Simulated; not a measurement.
Ta4N5: enthalpy under pressure, worked through

The calculation used an electronic-structure code, DFT PBE, scalar-relativistic, plane waves, PAW. (420 eV cutoff, 10×10×10 k-mesh, Gaussian smearing of 0.10 eV, no spin polarisation)

The relaxed crystal:

```xyz
9
Lattice="-3.4459 3.4459 2.1437 3.4459 -3.4459 2.1437 3.4459 3.4459 -2.1437" Properties=species:S:1:pos:R:3 pbc="T T T"
Ta    0.7238    1.9553    2.1437
Ta    1.9553   -0.7238    2.1437
Ta    1.4906    4.1697    0.0000
Ta    2.7221    1.4906    0.0000
N     0.0000    0.0000    2.1437
N    -1.3298    2.8124    2.1437
N     2.8124    1.3298    2.1437
N     0.6335    2.1161    0.0000
N     4.7757    0.6335    0.0000
```

Cell and atoms were relaxed at each target pressure within the start's symmetry (I4/m), at zero temperature; other phases can be more stable under pressure. H = E + PV with P the target; E is the free energy at the smearing used, whose derivative the pressure is, per atom and counted from zero pressure.

A cell with an odd number of electrons and no spin polarisation is a metal by construction and may be lower with spin. Spin–orbit coupling is left out, which can shift energies with elements as heavy as these.

```tsv
P (GPa)	V (Å³/atom)	E − E0 (meV)	H − H0 (meV)
0	11.313	0.0	0.0
1	11.274	0.1	70.5
4	11.162	1.9	280.5
12	10.889	15.4	830.9
25	10.507	59.0	1698.5
```

Thermodynamics gives dH/dP = V along a relaxed path. Integrate V over P by the trapezoid rule and compare with the computed enthalpies.

With 1 eV/Å³ = 160.22 GPa, each step adds the mean volume times ΔP / 160.22:
```json
{"P (GPa)": "1", "∫V dP (meV)": "70.5", "H − H0 (meV)": "70.5", "difference (meV)": "0.0"}
{"P (GPa)": "4", "∫V dP (meV)": "280.5", "H − H0 (meV)": "280.5", "difference (meV)": "0.0"}
{"P (GPa)": "12", "∫V dP (meV)": "831.1", "H − H0 (meV)": "830.9", "difference (meV)": "0.2"}
{"P (GPa)": "25", "∫V dP (meV)": "1699.1", "H − H0 (meV)": "1698.5", "difference (meV)": "0.6"}
```

V(P) curves upward, so the trapezoid rule runs high; integrating a smooth curve through the same points puts that excess at about 0.7 meV at 25 GPa, against the 0.6 meV found.

At 25 GPa, how much of the enthalpy change is stored energy and how much is the PV term?

E rises by 59 meV/atom and PV is 25 × 10.507 / 160.22 = 1639 meV/atom, so PV makes 97 % of ΔH. So between rival structures at high pressure a small difference in volume can outweigh the difference in energy: 1 % of this volume is worth 16.4 meV/atom at this pressure.

What bulk modulus do the lowest pressures give?

From the pressures that the runs reached, -1.04 GPa (11.353 Å³) and 1.02 GPa (11.274 Å³), B = −ΔP/Δln V = 2.06 / 0.0070 = 294 GPa, a mean over that range.

Cost: 6 runs of about 26 core-minutes in all, on Intel Xeon Platinum 8259CL (Skylake/Cascade Lake) (shared hosts).